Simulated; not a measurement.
BeSe: from supercell energies to defect levels (Li interstitial)

These are results of DFT PBEsol, scalar-relativistic, plane waves, PAW, not measurements. Settings: 420 eV cutoff, 2×2×2 k-mesh, shifted by half a step, Gaussian smearing of 0.01 eV, collinear spin in charge 0 alone.

Host crystal, relaxed:

```
CELL_PARAMETERS angstrom
0.00000 2.56436 2.56436
2.56436 0.00000 2.56436
2.56436 2.56436 0.00000
ATOMIC_POSITIONS crystal
Be 0.00000 0.00000 0.00000
Se 0.25000 0.25000 0.25000
```

The Li interstitial was set at (0.750, 0.750, 0.750) of the host cell, in a supercell of 32 sites (540 Å³), relaxed at fixed cell in each charge q. The host's Kohn–Sham gap is 2.47 eV and its static dielectric constant 7.7 (mean). For each charge: the supercell's free energy over the neutral one with q electrons exchanged at the valence band top, F(q) − F(0) + qE_v; the image-charge term; and the term that aligns the potential far from the defect with the host's.

```csv
q,F(q) − F(0) + qE_v (eV),image charge (eV),alignment (eV)
+1,-2.960,0.330,0.100
0,0.000,0.000,0.000
```

Add the terms and find the levels between neighbouring charges, ε(q/q′) = [A(q′) − A(q)]/(q − q′), with and without the two corrections.

A(q): -2.530 eV for +1, 0.000 eV for 0.
| level | corrected (eV over E_v) | uncorrected (eV) |
| --- | --- | --- |
| (+1/0) | 2.53 | 2.96 |

As a check, a point charge in a simple cubic cell of this volume has q²αe²/(2εL) = 0.324 q² eV (e² = 14.40 eV Å, α = 2.837, L = 8.14 Å); the shape of the real cell can change it somewhat. The term grows as q², so it pushes donor levels down and acceptor levels up.

Which of these charges is lowest with the Fermi level at the valence band top, at mid-gap and at the conduction band bottom?

The line A(q) + qE_F that lies lowest gives the charge: +1 at E_F = 0.00 eV, +1 at E_F = 1.23 eV, +1 at E_F = 2.47 eV. (+1/0) falls outside this Kohn–Sham gap, so the change of charge isn't reached within it; the real gap is usually wider and may hold a localised level, while a level that comes from a carrier in the host's bands only marks the band edge and moves with it. In charge 0 the cell has partly filled levels, from a carrier spread over the host's bands, a defect level that the small cell broadens into a band, or a degenerate defect level that the symmetric start can't split, so the levels beside it are doubtful. In charge 0 the extra carrier may sit in the host's bands, sampled away from their edge; a term of -0.06 eV would put the level beside it at that edge (it also undoes corrections that don't apply to a spread carrier) and isn't included above. Charges beyond those computed could lie lower near the band edges.

The neutral defect forms at 1.37 eV with atoms taken from and returned to the elements. What are the formation energies at those three Fermi levels, and what share of sites would hold the defect at 1200 K with E_F at mid-gap, if the host still stood at that temperature?

E_f = E_f(0) + A(q) + qE_F = -1.16, 0.07, 1.30 eV. With E_f this low the dilute formula fails: the defect would form in large numbers and pin the Fermi level, or these chemical potentials lie outside the host's range of stability. This is the Li-rich limit; a poorer supply of Li, or a competing compound of it, raises E_f. The small cell and the narrow Kohn–Sham gap leave errors of tenths of an eV or more.

Timing: 6 of the runs behind this took 2.1 to 86 s of wall time each (median 8.4 s), on 1 to 4 threads of Arm Neoverse V1 or Arm Neoverse V2 (where recorded). For example: PBEsol single point (32 atoms), 10 s on 4 threads; PBEsol relaxation (2 runs, 33 atoms), 19 to 86 s each on 4 threads. Launch command of the longest: `dft run input.yaml --threads 4 --pin off --max-ram 6144MiB --backend cpu --events-out ev --progress --plain --runs-dir out`. This isn't a like-for-like benchmark. Some machines were shared, and the program was a development build.
